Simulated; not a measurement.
**ZnPt, one cell by several methods**

```
Zn Pt
1.0
     2.84276    0.00000    0.00000
     0.00000    2.84276    0.00000
     0.00000    0.00000    3.56265
Zn Pt
1 1
Direct
  0.50000 0.50000 0.50000
  0.00000 0.00000 0.00000
```

Atoms are numbered in the order listed.

The cell is COD entry 1522602, as deposited and not checked against the literature; nothing was relaxed. The listed cell was then made from it by scaling, straining or moving an atom.

No spin–orbit coupling, which matters for the heavy atoms here.

Methods: DFT, PBE, PAW with the program's default frozen-core files, scalar-relativistic; DFT, PBE, all-electron LAPW, scalar-relativistic.

For PAW: a Γ-centred 14×14×12 k mesh, Fermi–Dirac smearing of 0.03 eV, cutoff 420 eV, no spin polarisation. LAPW targets a basis error of 0.25 meV/atom. The runs share mesh, smearing and spin set-up. Plane-wave (PAW) pressures include the program's estimate of the Pulay term.

Stress and pressure are positive in compression.

The change that made this cell: z strained by +1.5 % at fixed volume.

PAW results:

| quantity | PAW |
| --- | --- |
| pressure (GPa) | 2.65 |
| stress xx (GPa) | 3.32 |
| stress zz (GPa) | 1.33 |

(1) What does all-electron LAPW give for the same quantities?

## Answers

(1) 
```json
{"quantity": "pressure (GPa)", "LAPW": "2.67"}
{"quantity": "stress xx (GPa)", "LAPW": "3.33"}
{"quantity": "stress zz (GPa)", "LAPW": "1.36"}
```

Run times: of two timed runs behind this (inputs of 2 atoms), the shorter took 7.9 s of wall time and the longer 1.9 min, on one thread (processor not recorded). The program was a development build.
